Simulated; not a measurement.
BCl3 on a (111) slab of HfO₂ (Fm-3m (No. 225)), 9 planes, outer planes O (top) and O (bottom), 1 a cell of 44.6 Å², relaxed and still whole (its atoms last):

```yaml
crystal:
  lattice:
    - [7.17414, 0.00000, 0.00000]
    - [-3.58707, 6.21299, 0.00000]
    - [0.00000, 0.00000, 27.94708]
  atoms:
    - { symbol: O, position: [0.50000, 0.50000, 0.28626] }
    - { symbol: O, position: [0.50000, 0.00000, 0.28626] }
    - { symbol: O, position: [0.00000, 0.50000, 0.28626] }
    - { symbol: O, position: [0.00000, 0.00000, 0.28626] }
    - { symbol: Hf, position: [0.33333, 0.16667, 0.31246] }
    - { symbol: Hf, position: [0.33333, 0.66667, 0.31246] }
    - { symbol: Hf, position: [0.83333, 0.16667, 0.31246] }
    - { symbol: Hf, position: [0.83333, 0.66667, 0.31246] }
    - { symbol: O, position: [0.66667, 0.33333, 0.33865] }
    - { symbol: O, position: [0.66667, 0.83333, 0.33865] }
    - { symbol: O, position: [0.16667, 0.33333, 0.33865] }
    - { symbol: O, position: [0.16667, 0.83333, 0.33865] }
    - { symbol: O, position: [0.83333, 0.66667, 0.39105] }
    - { symbol: O, position: [0.83333, 0.16667, 0.39105] }
    - { symbol: O, position: [0.33333, 0.66667, 0.39105] }
    - { symbol: O, position: [0.33333, 0.16667, 0.39105] }
    - { symbol: Hf, position: [0.66678, 0.33323, 0.41716] }
    - { symbol: Hf, position: [0.66680, 0.83367, 0.41708] }
    - { symbol: Hf, position: [0.16640, 0.33304, 0.41687] }
    - { symbol: Hf, position: [0.16667, 0.83346, 0.41694] }
    - { symbol: O, position: [0.99788, 0.49895, 0.44356] }
    - { symbol: O, position: [0.99918, 0.99935, 0.44410] }
    - { symbol: O, position: [0.50164, 0.49962, 0.44339] }
    - { symbol: O, position: [0.50136, 0.00219, 0.44353] }
    - { symbol: O, position: [0.16988, 0.83218, 0.49383] }
    - { symbol: O, position: [0.16958, 0.33731, 0.49355] }
    - { symbol: O, position: [0.66138, 0.83124, 0.49421] }
    - { symbol: O, position: [0.66571, 0.33287, 0.49518] }
    - { symbol: Hf, position: [0.00197, 0.50019, 0.52040] }
    - { symbol: Hf, position: [0.00020, 0.99967, 0.52092] }
    - { symbol: Hf, position: [0.49884, 0.50016, 0.52008] }
    - { symbol: Hf, position: [0.49844, 0.99915, 0.52072] }
    - { symbol: O, position: [0.33033, 0.66374, 0.54977] }
    - { symbol: O, position: [0.32823, 0.16460, 0.54875] }
    - { symbol: O, position: [0.83681, 0.67235, 0.54849] }
    - { symbol: O, position: [0.83785, 0.16651, 0.54859] }
    - { symbol: B, position: [0.69502, 0.17570, 0.67135] }
    - { symbol: Cl, position: [0.84713, 0.15952, 0.71825] }
    - { symbol: Cl, position: [0.74622, 0.42606, 0.65027] }
    - { symbol: Cl, position: [0.49096, 0.93914, 0.64557] }
```

Level of theory: DFT PBE+D3(BJ), scalar-relativistic, plane waves, PAW. Settings: cutoff 420 eV, Γ-centred mesh 3×3×1 on the computed 40-atom cell, Gaussian smearing of 0.05 eV; no spin polarisation. A dipole correction removes the field between periodic images along c.

It binds with 0.41 eV a molecule against the clean slab and the free molecule (no zero-point or thermal terms); its shortest contact is Cl–O 3.18 Å. Take first-order desorption with no barrier to adsorption, no reaction on the face and an assumed prefactor of 10^13 s⁻¹.

(1) How long does a molecule stay at 473 K?

(2) Where does its peak lie in a desorption experiment heated at 1 K/s?

(3) Is this physisorption or chemisorption?

## Answers

(1) τ = ν⁻¹·exp(E/k_BT) with k_BT = 0.0408 eV: E/k_BT = 10.1, so τ ≈ 2×10^-9 s. At about one hit a site a second (10⁻⁶ mbar) the coverage is near τ × 1 s⁻¹, so a layer needs roughly 4×10^2 mbar.

(2) The peak obeys E/(k_B·T_p²) = (ν/β)·exp(−E/k_BT_p). Solving gives T_p ≈ 151 K (E/k_BT_p = 31.5). An error of 0.1 eV in E moves it by about 37 K, and larger molecules have larger prefactors, which lowers it.

(3) The tightest contact, Cl–Hf 3.51 Å, is 1.27 times the sum of covalent radii, and deformation and lateral interaction add up to -0.03 eV; about 0.02 e cross the plane between them. It lies between the two: closer or more distorted than a van der Waals contact, longer than a covalent bond.

The reference crystal is the fluorite-type form of HfO2, which isn't its usual structure.

Wall times, where recorded: PBE+D3(BJ) cell relaxation (3 atoms), 2.6 s on 4 threads; PBE+D3(BJ) single point (3 runs, 4 to 40 atoms), 1.2 to 22 s each on 8 threads; PBE+D3(BJ) relaxation (4 runs, 4 to 40 atoms), 14 s to 14 min each on 4 to 8 threads. They ran on various Arm Neoverse and Intel Xeon processors. Launch command of the longest: `dft run input.yaml --threads 8 --pin off --max-ram 20480MiB --backend cpu --events-out ev --progress --plain --runs-dir out`. This isn't a like-for-like benchmark. The hosts were shared with other jobs. The program was a development build.
